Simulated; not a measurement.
# Th3B2C3 (P2/m): a single-point run

Aim: a sound single-point run of Th3B2C3 (P2/m). The structure is shown as the input types it.

Method: DFT PBE, scalar-relativistic, plane waves, PAW.

28 further runs of the same task are left out: 28 set aside as unsound or not needed.

### 1 Starting point

The structure is monoclinic, space group P2/m (No. 10). Conventional cell: a = 3.718 Å, b = 3.791 Å, c = 9.250 Å, α = 90.00°, β = 99.88°, γ = 90.00°. B (site symmetry m) is surrounded by 1 C at 1.51 Å and 1 B at 1.67 Å. C (site symmetry 2/m) is surrounded by 6 Th at 2.65 to 2.75 Å. Around C (site symmetry m) lie 1 B at 1.51 Å. Around Th (site symmetry 2/m) lie 6 C at 2.52 to 2.65 Å. Th (site symmetry m) is surrounded by 5 C at 2.65 to 2.75 Å and 6 B at 2.85 to 3.05 Å.

Coordinates:

```xyz
8
Lattice="3.7178 0.0000 -0.0062 0.0000 3.7909 0.0000 -1.5716 0.0000 9.1150" Properties=species:S:1:pos:R:3 pbc="T T T"
B     2.2988    0.0000    5.0951
B    -0.1526    0.0000    4.0138
C     1.8589    1.8955   -0.0031
C     2.1425    0.0000    6.5937
C     0.0037    0.0000    2.5152
Th    0.0000    0.0000    0.0000
Th    0.3035    1.8955    6.3588
Th    1.8427    1.8955    2.7501
```

### 2 Running it

Input file input.yaml:

```yaml
crystal:
  lattice:
    - [3.717782767437, 2.811556475081e-19, -0.00616667468838]
    - [2.861430575415e-19, 3.790906385842, -2.093368165523e-19]
    - [-1.571581143431, -6.218568453204e-19, 9.115013095618]
  atoms:
    - { symbol: B, position: [0.8548511259872, 1.622300090192e-19, 0.5595531838642] }
    - { symbol: B, position: [0.1451488740128, -1.622300090192e-19, 0.4404468161358] }
    - { symbol: C, position: [0.5, 0.5, -5.421010862428e-20] }
    - { symbol: C, position: [0.8823395734462, 3.257369912086e-20, 0.7239841440784] }
    - { symbol: C, position: [0.1176604265538, -3.257369912086e-20, 0.2760158559216] }
    - { symbol: Th, position: [6.032783386569e-21, 2.382247821418e-36, -2.971341406378e-21] }
    - { symbol: Th, position: [0.3766387635957, 0.5, 0.6978704917405] }
    - { symbol: Th, position: [0.6233612364043, 0.5, 0.3021295082595] }
basis:
  ecutwfc: 420
  ecutrho_ratio: 4
kpoints:
  mp_grid: { grid: [6, 6, 4] }
hamiltonian:
  xc: pbe
scf:
  occupations: { method: gaussian, width: 0.05 }
  max_iter: 50
output:
  forces: true
  stress: true
magnetization:
  spin_polarized: [1, 2]
```

The run is started by

```
> dft run input.yaml --threads 8 --pin off --max-ram 12288MiB --backend cpu --events-out ev --progress --plain --runs-dir out
```

Output:

```text
Error: YAML parse error: error: line 29 column 19: expected string scalar
  --> <input>:29:19
   |
27 |   stress: true
28 | magnetization:
29 |   spin_polarized: [1, 2]
   |                   ^ expected string scalar
```

Run time: 0.03 s. Hardware: 8 threads of Arm Neoverse V1, shared host; peak memory 0.022 GiB.

### 3 What went wrong

Nothing was computed: the input was turned down at the start. It says: «line 29 column 19: expected string scalar»

A value is not one that its key takes.

Fix: give a value of the kind that the key takes.

### 4 Outcome

| quantity | value |
| --- | --- |
| ending | refused |
| cause | value of the wrong kind |

What this shows: The run has to be repeated with the input mended.
